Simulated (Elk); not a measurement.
# TaRu (P4/mmm) in Elk: equation of state, part 2 of 2

Elk 11.2.3 (patched build). Earlier steps stand in the parts before.

### 8 Equation of state, PBEsol

This step only gathers the single runs of the series.

What came out:

| Quantity | Value |
| --- | --- |
| Equilibrium volume | 15.50 Å³/atom |
| Bulk modulus at fixed shape and positions | 272 GPa |
| Pressure derivative of the bulk modulus | 4.3 |

Energy against volume, from the lowest point:
| volume (Å³/atom) | energy (meV/atom) |
| --- | --- |
| 14.846 | 24.97 |
| 15.162 | 6.38 |
| 15.478 | 0.00 |
| 15.794 | 4.68 |
| 16.110 | 19.27 |
| 16.426 | 42.73 |
| 16.742 | 74.17 |

Caveat: the cell was scaled at fixed shape and fractional positions, which overstates the stiffness of a crystal with free parameters, most of all of layers and chains.

The PBEsol single point behind this (2 atoms in its input) needed 18 min of wall time on 2 threads of Arm Neoverse V1. Launch command: `OMP_NUM_THREADS=2 elk`. The host was shared with other jobs, which can slow a run.
